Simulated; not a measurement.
**Pa: a sweep of LAPW's basis error target**

How much do the results for Pa depend on LAPW's basis error target?

Computed with an electronic-structure code (DFT, PBE, all-electron LAPW, scalar-relativistic, unless a step's input says otherwise).

## 1. Starting point

Symmetry: I4/mmm, No. 139, tetragonal system. The conventional cell has a = 3.940 Å, b = 3.940 Å, c = 3.244 Å, α = 90.00°, β = 90.00°, γ = 90.00°. Around Pa (site symmetry 4/mmm) lie 10 Pa at 3.22 to 3.24 Å.

Structure file:

```
Pa
1.0
    -1.97000    1.97000    1.62200
     1.97000   -1.97000    1.62200
     1.97000    1.97000   -1.62200
Pa
1
Direct
  0.00000 0.00000 0.00000
```

The geometry is a database entry used as it stands. It may stem from high pressure or temperature, or be incomplete, so it serves as a test cell.

## 2. With basis error target 0.03 eV/atom

Input file input.yaml:

```yaml
crystal:
  lattice:
    - [-1.97, 1.97, 1.622]
    - [1.97, -1.97, 1.622]
    - [1.97, 1.97, -1.622]
  atoms:
    - { symbol: Pa, position: [0.0, 0.0, 0.0] }
kpoints:
  mp_grid: { grid: [13, 13, 13] }
scf:
  occupations: { method: fermi_dirac, width: 0.05 }
hamiltonian:
  xc: pbe
  pseudopotentials: { kind: all_electron, lapw: { basis_error: 0.03 } }
output:
  forces: true
  stress: true
  eigenvalues: true
```

Launch:

```console
> dft run input.yaml --threads 1 --pin off --max-ram 2048MiB --backend cpu --events-out ev --progress --plain --runs-dir out
```

## 3. With basis error target 0.01 eV/atom

Changes to input.yaml since step 2:

```diff
@@ -13,3 +13,3 @@
   xc: pbe
-  pseudopotentials: { kind: all_electron, lapw: { basis_error: 0.03 } }
+  pseudopotentials: { kind: all_electron, lapw: { basis_error: 0.01 } }
 output:
```

## 4. With basis error target 0.003 eV/atom

Changes to input.yaml since step 3:

```diff
@@ -13,3 +13,3 @@
   xc: pbe
-  pseudopotentials: { kind: all_electron, lapw: { basis_error: 0.01 } }
+  pseudopotentials: { kind: all_electron, lapw: { basis_error: 0.003 } }
 output:
```

## 5. With basis error target 0.0001 eV/atom

Changes to input.yaml since step 4:

```diff
@@ -13,3 +13,3 @@
   xc: pbe
-  pseudopotentials: { kind: all_electron, lapw: { basis_error: 0.003 } }
+  pseudopotentials: { kind: all_electron, lapw: { basis_error: 0.0001 } }
 output:
```

(Steps that only read results are left out.)

Before running it: what results should come out? Wanted: energy error of the loosest run; pressure, lowest to highest.

**Answer**, as computed:

| quantity | value |
| --- | --- |
| energy error of the loosest run (LAPW) | 4.9 meV/atom |
| within 1 meV/atom from | basis error target 0.003 |
| pressure, lowest to highest (LAPW) | -1.39 to -1.36 GPa |

In words: The loosest usable run is off by 4.9 meV/atom from the tightest; from basis error target 0.003 on, all lie within 1 meV/atom of it. The energy falls at every step, as a growing basis should make it. The pressure spans 0.04 GPa (LAPW). The tightest run took 14 s against 5.4 s for the loosest. Spin-orbit coupling is left out, though the cell holds Pa; in elements this heavy it can shift bands and gaps by tenths of an eV. The 5f states are treated without spin polarisation or U, which may not suit them.

Hardware used for the timed runs behind this: one thread of AMD EPYC 9R45 (Zen 5). The hosts were shared with other jobs. The program was a development build.
